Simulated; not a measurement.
Clamped-ion strain scan in IrO2

Level of theory: DFT PBE, scalar-relativistic, plane waves, PAW. Settings: plane waves to 420 eV, k-mesh 10×10×16 (Γ-centred), Gaussian smearing 0.15 eV. Spin–orbit coupling is left out, which can shift energies with elements as heavy as these. No spin polarisation. Energies are free energies at this smearing, counted from the undisturbed cell; pressure is positive in compression.

The undisturbed cell (relaxed at this level; with this scan's settings it stands at 0.1 GPa):

```xyz
6
Lattice="4.5288 0.0000 0.0000 0.0000 4.5288 0.0000 0.0000 0.0000 3.1798" Properties=species:S:1:pos:R:3 pbc="T T T"
Ir    0.0000    0.0000    0.0000
Ir    2.2644    2.2644    1.5899
O     1.3968    1.3968    0.0000
O     0.8676    3.6612    1.5899
O     3.1321    3.1321    0.0000
O     3.6612    0.8676    1.5899
```

The cell is strained by ε times the Voigt pattern (1, -1, 0, 0, 0, 0) (xx, yy, zz, yz, xz, xy; engineering shear) with fractional coordinates fixed. The cell is metallic on the mesh throughout.

| ε | ΔE (meV/atom) |
| --- | --- |
| -0.0400 | 7.9 |
| -0.0200 | 2.0 |
| 0.0000 | 0.0 |
| 0.0100 | 0.5 |
| 0.0300 | 4.4 |

(1) Predict the stress summed along the pattern (GPa, tension positive) at each point.

## Answers

(1)
```csv
ε,"stress summed along the pattern (GPa, tension positive)"
-0.0400,-5.93
-0.0200,-2.91
0.0000,0.00
0.0100,1.45
0.0300,4.40
```

Cost: 5 runs of about 1.6 core-minutes in all, on Intel Xeon Platinum 8488C (Sapphire Rapids) (shared hosts).